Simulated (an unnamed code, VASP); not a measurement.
## SrTe in VASP and in the unnamed code

The input INCAR:

```
SYSTEM = SrTe
  PREC = Accurate
  ENCUT = 520
  EDIFF = 1E-6
  ISMEAR = 0
  SIGMA = 0.03
  LREAL = .False.
  LASPH = .True.
  NELM = 60
  ALGO = Normal
  ISIF = 2
  LWAVE = .False.
  LCHARG = .False.
  GGA = PS
  NBANDS = 15
```

Contents of KPOINTS:

```
Automatic mesh
0
Gamma
  8 8 8
  0 0 0
```

POSCAR

```
SrTe
1.0
    4.0879160000      0.0000000000      0.0000000000
    0.0000000000      4.0879160000      0.0000000000
    0.0000000000      0.0000000000      4.0879160000
Sr Te
1 1
Direct
    0.0000000000      0.0000000000      0.0000000000
    0.5000000000      0.5000000000      0.5000000000
```

Input for the unnamed code:

```yaml
crystal:
  lattice:
    - [4.087916, 0.0, 0.0]
    - [0.0, 4.087916, 0.0]
    - [0.0, 0.0, 4.087916]
  atoms:
    - { symbol: Sr, position: [0.0, 0.0, 0.0] }
    - { symbol: Te, position: [0.5, 0.5, 0.5] }
basis:
  ecutwfc: 420
kpoints:
  mp_grid: { grid: [8, 8, 8] }
hamiltonian:
  xc: pbesol
scf:
  occupations: { method: gaussian, width: 0.03 }
output:
  forces: true
  stress: true
  eigenvalues: true
```

The cell comes from a database or a generator and needn't be the stable form of this composition.

Alike in both runs: task single point; functional PBEsol; k mesh 8 × 8 × 8; occupations gaussian, width 0.03 eV; no spin polarisation.

```csv
,VASP,unnamed code
version,VASP 6.6.1,unnamed code
potentials or method,"VASP PAW PBE potentials, release 64 (Sr_sv, Te)","scalar-relativistic, plane waves, PAW"
plane-wave cutoff (eV),520,420
valence electrons in the cell,16,26
```

```csv
,VASP,unnamed code,unnamed code less VASP
gap on the k mesh at the Fermi level (eV),0.38,0.40,+0.021
least direct gap on the mesh (eV),0.38,0.40,+0.021
pressure (GPa),-1.7,-1.9,-0.15
```

The two sets of potentials don't hold the same shells in valence.

Caveats: the PAW data sets were made with another functional, which shifts forces and pressure a little (VASP); spin-orbit coupling is left out, which moves the levels of the heavy elements. A k mesh can miss the band edges.
